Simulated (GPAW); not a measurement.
# Al3Pd2 (P-3m1) in GPAW: further runs

One crystal, Al3Pd2, is run at these levels: PBEsol; tasks: relaxation of cell and atoms.

Everything below comes from runs of GPAW 26.7.0. Logs are shortened: lines on timing, memory, paths and dates and some standing lists are left out, and cuts for length are marked. The log counts tension as positive stress, the text compression.

**1. Starting point**

The structure is trigonal, space group P-3m1 (No. 164). The conventional cell has a = 4.212 Å, b = 4.212 Å, c = 5.172 Å, α = 90.00°, β = 90.00°, γ = 120.00°. Around Pd (site symmetry 3m) lie 8 Al at 2.52 to 2.65 Å. Al (site symmetry 3m) is surrounded by 5 Pd at 2.52 to 2.65 Å and 3 Al at 2.86 Å. Al (site symmetry -3m) has 6 Pd at 2.56 Å as nearest neighbours.

The cell comes from a database or a generator and needn't be the stable form of this composition.

**2. Relaxation of cell and atoms, PBEsol**

The input, run.py:

```python
from ase import Atoms
from ase.filters import FrechetCellFilter
from ase.io import write
from ase.optimize import BFGS
from gpaw import GPAW, PW, setup_paths

setup_paths.insert(0, '.')

atoms = Atoms(['Pd', 'Pd', 'Al', 'Al', 'Al'],
              cell=[[4.2121535368, 0.0, 0.0],
                    [-2.1060767684, 3.6478319675, 0.0],
                    [0.0, 0.0, 5.17238445]],
              scaled_positions=[[0.6666666667, 0.3333333333, 0.8431275],
                                [0.3333333333, 0.6666666667, 0.1568725],
                                [0.6666666667, 0.3333333333, 0.35507108],
                                [0.3333333333, 0.6666666667, 0.64492892],
                                [0.0, 0.0, 0.0]],
              pbc=True)

calc = GPAW(mode=PW(600),
            xc='PBEsol',
            kpts={'size': (5, 5, 4), 'gamma': True},
            occupations={'name': 'fermi-dirac', 'width': 0.05},
            nbands=38,
            convergence={'density': 1e-05, 'forces': 0.0001},
            maxiter=150,
            txt='gpaw.txt')
atoms.calc = calc
opt = BFGS(FrechetCellFilter(atoms), trajectory='relax.traj', logfile='-')
done = opt.run(fmax=0.02, steps=60)
calc.write('gs.gpw')
write('result.traj', atoms)
print('Converged:', done)
print('Cell:', atoms.cell.cellpar().round(4))
print('Volume:', round(atoms.get_volume(), 4))
print(atoms.get_scaled_positions().round(5))
```

Potentials or basis: PAW data sets generated in the run's folder for this functional, pw.

The run is started by

```
> gpaw-setup -f PBEsol Al Pd
> OMP_NUM_THREADS=1 python run.py
```

gpaw.txt:

```text
__  _  _
 | _ |_)|_||  |
 |__||  | ||/\| - 26.7.0

Input parameters:
  mode=PW(ecut=600.0),
  convergence={'density': 1e-05, 'forces': 0.0001},
  kpts=MonkhorstPack(size=(5, 5, 4), gamma=True),
  maxiter=150,
  nbands=38,
  occupations=Occupations(name='fermi-dirac', width=0.05),
  xc=XC(name='PBEsol')

Diagonalizing LCAO Hamiltonian
Converting LCAO to pw mode

             Pd
         Al

             Al
         Pd

       Al

Atoms  # Å, Bohr magnetons
|   | symbol |         x |        y |        z |    initial magnetic moments |
|---|--------|-----------|----------|----------|-----------------------------|
| 0 |     Pd |  2.106077 | 1.215944 | 4.360980 | ( 0.0000,  0.0000,  0.0000) |
| 1 |     Pd | -0.000000 | 2.431888 | 0.811405 | ( 0.0000,  0.0000,  0.0000) |
| 2 |     Al |  2.106077 | 1.215944 | 1.836564 | ( 0.0000,  0.0000,  0.0000) |
| 3 |     Al | -0.000000 | 2.431888 | 3.335820 | ( 0.0000,  0.0000,  0.0000) |
| 4 |     Al |  0.000000 | 0.000000 | 0.000000 | ( 0.0000,  0.0000,  0.0000) |

Unit cell  # Å
| periodic |         x |        y |        z |  lengths |     angles |
|----------|-----------|----------|----------|----------|------------|
|      yes |  4.212154 | 0.000000 | 0.000000 | 4.212154 |  90.000000 |
|      yes | -2.106077 | 3.647832 | 0.000000 | 4.212154 |  90.000000 |
|      yes |  0.000000 | 0.000000 | 5.172384 | 5.172384 | 120.000000 |

Number of symmetries: 12
Symmetry operations  # r_c * U_cc + t_c -> r_c
|    | kind |            matrix            |
|----|------|------------------------------|
|  0 |  σ   |  1, 1, 0,  0,-1, 0,  0, 0, 1 |
|  1 |  S6  |  1, 1, 0, -1, 0, 0,  0, 0,-1 |
|  2 |  E   |  1, 0, 0,  0, 1, 0,  0, 0, 1 |
|  3 |  C2  |  1, 0, 0, -1,-1, 0,  0, 0,-1 |
|  4 |  C2  |  0, 1, 0,  1, 0, 0,  0, 0,-1 |
|  5 |  C3  |  0, 1, 0, -1,-1, 0,  0, 0, 1 |
|  6 |  S6  |  0,-1, 0,  1, 1, 0,  0, 0,-1 |
|  7 |  σ   |  0,-1, 0, -1, 0, 0,  0, 0, 1 |
|  8 |  σ   | -1, 0, 0,  1, 1, 0,  0, 0, 1 |
|  9 |  i   | -1, 0, 0,  0,-1, 0,  0, 0,-1 |
| 10 |  C3  | -1,-1, 0,  1, 0, 0,  0, 0, 1 |
| 11 |  C2  | -1,-1, 0,  0, 1, 0,  0, 0,-1 |
[... 211 lines left out ...]
Interpolating wave functions to new cell

             Pd
         Al

             Al
         Pd

       Al

Atoms  # Å, Bohr magnetons
|   | symbol |         x |        y |        z |    initial magnetic moments |
|---|--------|-----------|----------|----------|-----------------------------|
| 0 |     Pd |  2.106122 | 1.215970 | 4.359688 | ( 0.0000,  0.0000,  0.0000) |
| 1 |     Pd | -0.000000 | 2.431940 | 0.809752 | ( 0.0000,  0.0000,  0.0000) |
| 2 |     Al |  2.106122 | 1.215970 | 1.835025 | ( 0.0000,  0.0000,  0.0000) |
| 3 |     Al | -0.000000 | 2.431940 | 3.334415 | ( 0.0000,  0.0000,  0.0000) |
| 4 |     Al | -0.000000 | 0.000000 | 0.000000 | ( 0.0000,  0.0000,  0.0000) |

Unit cell  # Å
| periodic |         x |         y |         z |  lengths |     angles |
|----------|-----------|-----------|-----------|----------|------------|
|      yes |  4.212244 | -0.000000 | -0.000000 | 4.212244 |  90.000000 |
|      yes | -2.106122 |  3.647911 |  0.000000 | 4.212244 |  90.000000 |
|      yes | -0.000000 |  0.000000 |  5.169440 | 5.169440 | 120.000000 |

Number of symmetries: 12
Symmetry operations  # r_c * U_cc + t_c -> r_c
|    | kind |            matrix            |
|----|------|------------------------------|
|  0 |  σ   |  1, 1, 0,  0,-1, 0,  0, 0, 1 |
|  1 |  S6  |  1, 1, 0, -1, 0, 0,  0, 0,-1 |
|  2 |  E   |  1, 0, 0,  0, 1, 0,  0, 0, 1 |
|  3 |  C2  |  1, 0, 0, -1,-1, 0,  0, 0,-1 |
|  4 |  C2  |  0, 1, 0,  1, 0, 0,  0, 0,-1 |
|  5 |  C3  |  0, 1, 0, -1,-1, 0,  0, 0, 1 |
|  6 |  S6  |  0,-1, 0,  1, 1, 0,  0, 0,-1 |
|  7 |  σ   |  0,-1, 0, -1, 0, 0,  0, 0, 1 |
|  8 |  σ   | -1, 0, 0,  1, 1, 0,  0, 0, 1 |
|  9 |  i   | -1, 0, 0,  0,-1, 0,  0, 0,-1 |
| 10 |  C3  | -1,-1, 0,  1, 0, 0,  0, 0, 1 |
| 11 |  C2  | -1,-1, 0,  0, 1, 0,  0, 0,-1 |
[... 171 lines left out ...]
|         11 |         3.275 |     2.000 |
|         12 |         3.275 |     2.000 |
|         13 |         4.343 |     2.000 |
|         14 |         4.343 |     2.000 |
|         15 |         5.175 |     2.000 |
|         16 |         5.175 |     2.000 |
[... 8 lines left out ...]
|         25 |        13.854 |     0.000 |
|         26 |        13.854 |     0.000 |
|        ... |               |           |
|         37 |        22.654 |     0.000 |

No gap
No difference between direct/indirect transitions

Stress tensor  # eV/Ang^3
|         x |         y |        z |
|-----------|-----------|----------|
| -0.000824 |  0.000000 | 0.000000 |
|  0.000000 | -0.000824 | 0.000000 |
|  0.000000 |  0.000000 | 0.011713 |

Forces  # eV/Ang
|        x |        y |        z |
|----------|----------|----------|
|  0.00000 |  0.00000 |  0.06995 |  # Pd   0
| -0.00000 | -0.00000 | -0.06995 |  # Pd   1
|  0.00000 |  0.00000 | -0.02600 |  # Al   2
|  0.00000 | -0.00000 |  0.02600 |  # Al   3
| -0.00000 |  0.00000 |  0.00000 |  # Al   4

Interpolating wave functions to new cell

             Pd
         Al

             Al
         Pd

       Al

Atoms  # Å, Bohr magnetons
|   | symbol |         x |         y |        z |    initial magnetic moments |
|---|--------|-----------|-----------|----------|-----------------------------|
| 0 |     Pd |  2.106960 |  1.216454 | 4.345427 | ( 0.0000,  0.0000,  0.0000) |
| 1 |     Pd | -0.000000 |  2.432908 | 0.794265 | ( 0.0000,  0.0000,  0.0000) |
| 2 |     Al |  2.106960 |  1.216454 | 1.820419 | ( 0.0000,  0.0000,  0.0000) |
| 3 |     Al | -0.000000 |  2.432908 | 3.319273 | ( 0.0000,  0.0000,  0.0000) |
| 4 |     Al | -0.000000 | -0.000000 | 0.000000 | ( 0.0000,  0.0000,  0.0000) |

Unit cell  # Å
| periodic |         x |        y |         z |  lengths |     angles |
|----------|-----------|----------|-----------|----------|------------|
|      yes |  4.213920 | 0.000000 |  0.000000 | 4.213920 |  90.000000 |
|      yes | -2.106960 | 3.649362 | -0.000000 | 4.213920 |  90.000000 |
|      yes |  0.000000 | 0.000000 |  5.139693 | 5.139693 | 120.000000 |

Number of symmetries: 12
Symmetry operations  # r_c * U_cc + t_c -> r_c
|    | kind |            matrix            |
|----|------|------------------------------|
|  0 |  σ   |  1, 1, 0,  0,-1, 0,  0, 0, 1 |
|  1 |  S6  |  1, 1, 0, -1, 0, 0,  0, 0,-1 |
|  2 |  E   |  1, 0, 0,  0, 1, 0,  0, 0, 1 |
|  3 |  C2  |  1, 0, 0, -1,-1, 0,  0, 0,-1 |
|  4 |  C2  |  0, 1, 0,  1, 0, 0,  0, 0,-1 |
|  5 |  C3  |  0, 1, 0, -1,-1, 0,  0, 0, 1 |
|  6 |  S6  |  0,-1, 0,  1, 1, 0,  0, 0,-1 |
|  7 |  σ   |  0,-1, 0, -1, 0, 0,  0, 0, 1 |
|  8 |  σ   | -1, 0, 0,  1, 1, 0,  0, 0, 1 |
|  9 |  i   | -1, 0, 0,  0,-1, 0,  0, 0,-1 |
| 10 |  C3  | -1,-1, 0,  1, 0, 0,  0, 0, 1 |
| 11 |  C2  | -1,-1, 0,  0, 1, 0,  0, 0,-1 |
[... 171 lines left out ...]
|         11 |         3.285 |     2.000 |
|         12 |         3.285 |     2.000 |
|         13 |         4.416 |     2.000 |
|         14 |         4.416 |     2.000 |
|         15 |         5.223 |     2.000 |
|         16 |         5.223 |     2.000 |
[... 8 lines left out ...]
|         25 |        13.943 |     0.000 |
|         26 |        13.943 |     0.000 |
|        ... |               |           |
|         37 |        22.809 |     0.000 |

No gap
No difference between direct/indirect transitions

Stress tensor  # eV/Ang^3
|         x |         y |        z |
|-----------|-----------|----------|
| -0.003898 |  0.000000 | 0.000000 |
|  0.000000 | -0.003898 | 0.000000 |
|  0.000000 |  0.000000 | 0.002907 |

Forces  # eV/Ang
|        x |       y |        z |
|----------|---------|----------|
|  0.00000 | 0.00000 | -0.05448 |  # Pd   0
| -0.00000 | 0.00000 |  0.05448 |  # Pd   1
|  0.00000 | 0.00000 |  0.05132 |  # Al   2
| -0.00000 | 0.00000 | -0.05132 |  # Al   3
| -0.00000 | 0.00000 |  0.00000 |  # Al   4

Interpolating wave functions to new cell

             Pd
         Al

             Al
         Pd

       Al

Atoms  # Å, Bohr magnetons
|   | symbol |         x |        y |         z |    initial magnetic moments |
|---|--------|-----------|----------|-----------|-----------------------------|
| 0 |     Pd |  2.107344 | 1.216676 |  4.343640 | ( 0.0000,  0.0000,  0.0000) |
| 1 |     Pd | -0.000000 | 2.433352 |  0.794341 | ( 0.0000,  0.0000,  0.0000) |
| 2 |     Al |  2.107344 | 1.216676 |  1.820356 | ( 0.0000,  0.0000,  0.0000) |
| 3 |     Al | -0.000000 | 2.433352 |  3.317625 | ( 0.0000,  0.0000,  0.0000) |
| 4 |     Al | -0.000000 | 0.000000 | -0.000000 | ( 0.0000,  0.0000,  0.0000) |
[... 464 lines left out ...]
No gap
No difference between direct/indirect transitions

Stress tensor  # eV/Ang^3
|         x |         y |         z |
|-----------|-----------|-----------|
| -0.001481 | -0.000000 |  0.000000 |
| -0.000000 | -0.001481 | -0.000000 |
|  0.000000 | -0.000000 | -0.000964 |

Forces  # eV/Ang
|        x |       y |        z |
|----------|---------|----------|
|  0.00000 | 0.00000 |  0.01141 |  # Pd   0
|  0.00000 | 0.00000 | -0.01141 |  # Pd   1
| -0.00000 | 0.00000 | -0.01183 |  # Al   2
| -0.00000 | 0.00000 |  0.01183 |  # Al   3
|  0.00000 | 0.00000 |  0.00000 |  # Al   4

Interpolating wave functions to new cell

             Pd
         Al

             Al
         Pd

       Al

Atoms  # Å, Bohr magnetons
|   | symbol |         x |        y |         z |    initial magnetic moments |
|---|--------|-----------|----------|-----------|-----------------------------|
| 0 |     Pd |  2.110340 | 1.218405 |  4.331656 | ( 0.0000,  0.0000,  0.0000) |
| 1 |     Pd | -0.000000 | 2.436810 |  0.794310 | ( 0.0000,  0.0000,  0.0000) |
| 2 |     Al |  2.110340 | 1.218405 |  1.819451 | ( 0.0000,  0.0000,  0.0000) |
| 3 |     Al | -0.000000 | 2.436810 |  3.306515 | ( 0.0000,  0.0000,  0.0000) |
| 4 |     Al | -0.000000 | 0.000000 | -0.000000 | ( 0.0000,  0.0000,  0.0000) |
[... 466 lines left out ...]
Stress tensor  # eV/Ang^3
|         x |         y |         z |
|-----------|-----------|-----------|
| -0.000003 |  0.000000 |  0.000000 |
|  0.000000 | -0.000003 | -0.000000 |
|  0.000000 | -0.000000 |  0.000007 |

Forces  # eV/Ang
|        x |        y |        z |
|----------|----------|----------|
| -0.00000 | -0.00000 | -0.00064 |  # Pd   0
|  0.00000 |  0.00000 |  0.00064 |  # Pd   1
|  0.00000 |  0.00000 | -0.00052 |  # Al   2
| -0.00000 |  0.00000 |  0.00052 |  # Al   3
|  0.00000 |  0.00000 |  0.00000 |  # Al   4

# Writing to gs.gpw (mode='')
```

It took 3 min on 1 thread of Arm Neoverse V2, shared host; peak memory 0.28 GiB.

What came out:

```yaml
Free_energy: -25.3349 eV
Relaxed_volume: 15.84 Å³/atom
Relaxed_cell: a = 4.223 Å, b = 4.223 Å, c = 5.126 Å, α = 90.00°, β = 90.00°, γ = 120.00°
Space_group_after_relaxing_to_0.05_Å: P-3m1 (No. 164)
Energy_gained_by_relaxing: 1.2 meV/atom
Ionic_steps: 7
Pressure_after_relaxing: 0.0 GPa
Band_gap_on_the_k_mesh: none (metal or under the smearing width)
```

The path:
```
step  energy change (eV)  largest force (eV/Å)  pressure (GPa)  volume (Å³)
   1              0.0000                0.0834           -0.62        79.47
   2             -0.0008                0.0700           -0.54        79.43
   3             -0.0047                0.0545            0.26        79.04
   4             -0.0050                0.0456            0.26        79.04
   5             -0.0058                0.0118            0.21        79.07
   6             -0.0058                0.0108            0.18        79.08
   7             -0.0059                0.0006            0.00        79.19
```

Final structure:
```xyz
5
Lattice="4.2235 0.0000 0.0000 -2.1117 3.6576 0.0000 0.0000 0.0000 5.1264" Properties=species:S:1:pos:R:3 pbc="T T T"
Pd    2.1117    1.2192    4.3329
Pd    0.0000    2.4384    0.7934
Al    2.1117    1.2192    1.8188
Al    0.0000    2.4384    3.3076
Al    0.0000    0.0000    0.0000
```

Caveat: the real-space grid changes only in steps as the cell moves.

**3. Relaxation of cell and atoms, PBEsol, target pressure 2 GPa, at which the enthalpy is minimised**

Changes to run.py since step 2:

```diff
@@ -4,2 +4,3 @@
 from ase.optimize import BFGS
+from ase.units import GPa
 from gpaw import GPAW, PW, setup_paths
@@ -28,3 +29,3 @@
 atoms.calc = calc
-opt = BFGS(FrechetCellFilter(atoms), trajectory='relax.traj', logfile='-')
+opt = BFGS(FrechetCellFilter(atoms, scalar_pressure=2 * GPa), trajectory='relax.traj', logfile='-')
 done = opt.run(fmax=0.02, steps=60)
```

Potentials or basis: PAW data sets generated in the run's folder for this functional, pw.

The run is started by

```
> gpaw-setup -f PBEsol Al Pd
> OMP_NUM_THREADS=1 python run.py
```

It took 3.5 min on 1 thread of Arm Neoverse V2, shared host; peak memory 0.28 GiB.

It converged, with:

| Property | Result |
| --- | --- |
| Free energy | -25.3272 eV |
| Relaxed volume | 15.61 Å³/atom |
| Relaxed cell | a = 4.201 Å, b = 4.201 Å, c = 5.105 Å, α = 90.00°, β = 90.00°, γ = 120.00° |
| Space group after relaxing (to 0.05 Å) | P-3m1 (No. 164) |
| Energy change on relaxing (the enthalpy is what falls) | +0.3 meV/atom |
| Ionic steps | 8 |
| Pressure after relaxing | 2.1 GPa |
| Largest force after relaxing | 0.014 eV/Å |
| Band gap on the k mesh | none (metal or under the smearing width) |

Forces on the atoms (eV/Å):
```
Pd   0.000  0.000  0.012
Pd   0.000  0.000 -0.012
Al   0.000  0.000 -0.014
Al   0.000  0.000  0.014
Al   0.000  0.000  0.000
```

The path:
```
step  energy change (eV)  largest force (eV/Å)  pressure (GPa)  volume (Å³)
   1              0.0000                0.0834           -0.62        79.47
   2             -0.0012                0.0687           -0.30        79.30
   3              0.0032                0.0512            2.19        77.99
   4              0.0027                0.0387            2.12        78.02
   5              0.0019                0.0276            2.08        78.04
   6              0.0020                0.0304            2.11        78.02
   7              0.0020                0.0243            2.16        78.00
   8              0.0016                0.0136            2.12        78.03
```

Final structure:
```
Pd Al
1.0
     4.20116    0.00000    0.00000
    -2.10058    3.63831    0.00000
     0.00000    0.00000    5.10508
Pd Al
2 3
Direct
  0.66667 0.33333 0.84485
  0.33333 0.66667 0.15515
  0.66667 0.33333 0.35523
  0.33333 0.66667 0.64477
  0.00000 0.00000 0.00000
```

Levels at points of the mesh, in eV from the Fermi level:
```
           k point  band 19  band 20  band 21  band 22  band 23  band 24
(0.00, 0.00, 0.00)    -2.08     1.29     1.29     3.23     3.49     3.49
(0.00, 0.00, 0.50)     2.43     2.43     2.50     3.21     3.21     3.44
```

Caveat: the real-space grid changes only in steps as the cell moves.
